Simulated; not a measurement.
Crystal: CuF2.

```xyz
3
Lattice="-1.8664 1.8664 5.9669 1.8664 -1.8664 5.9669 1.8664 1.8664 -5.9669" Properties=species:S:1:pos:R:3 pbc="T T T"
Cu    0.0000    0.0000    0.0000
F     1.8664    0.0000    0.0000
F     0.0000    1.8664    0.0000
```

The cell comes from a database or a generator and needn't be the stable form of this composition.

| Property | Result |
| --- | --- |
| Program | unnamed code |
| Task | single point |
| Functional | PBEsol |
| Potentials or basis | all-electron LAPW, scalar-relativistic |
| Cutoff | 496 eV (chosen from the basis error) |
| Basis error allowed | 0.001 eV/atom |
| k mesh | 10 × 10 × 10 |
| Occupations | fermi-dirac, width 0.05 eV |
| Spin | no spin polarisation |

On this cell: pressure -1.2 GPa; largest force under 0.003 eV/Å; band gap on the k mesh none (metal or under the smearing width).

The same run follows on a disturbed copy (atoms moved at random, drawn with an rms of 0.05 Å):

```
Cu F
1.0
    -1.86640    1.86640    5.96693
     1.86640   -1.86640    5.96693
     1.86640    1.86640   -5.96693
Cu F
1 2
Cartesian
  -0.0332 0.0240 -0.0445
  1.8835 0.0310 -0.0240
  -0.0365 1.8478 0.0128
```

Problem. What does the disturbed cell give?

Solution. The energy (extrapolated to zero smearing) moves by +14.3 meV/atom; pressure -0.9 GPa; largest force 1.100 eV/Å; band gap on the k mesh none (metal or under the smearing width).

Forces on the atoms (eV/Å):
```
Cu   0.842 -0.702  0.089
F   -0.949 -0.101 -0.048
F    0.106  0.803 -0.041
```

Stress tensor (GPa, compression positive):
```
-1.27  0.04 -0.03
 0.04 -1.47  0.08
-0.03  0.08 -0.03
```

Caveats: an odd number of electrons without spin polarisation forces a metal; a magnetic or distorted state may lie lower; the run has no spin polarisation; semilocal functionals often make such compounds metallic where correlation or magnetic order opens a gap, which also shifts bond lengths.

Of two timed runs behind this (PBEsol single point; inputs of 3 atoms), the shorter took 38 s of wall time and the longer 6.3 min, on 2 threads of Intel Xeon Platinum 8488C (Sapphire Rapids). Launch command: `dft run input.yaml --threads 2 --pin off --max-ram 8192MiB --backend cpu --events-out ev --progress --plain --runs-dir out`. The hosts were shared, and the program was a development build.
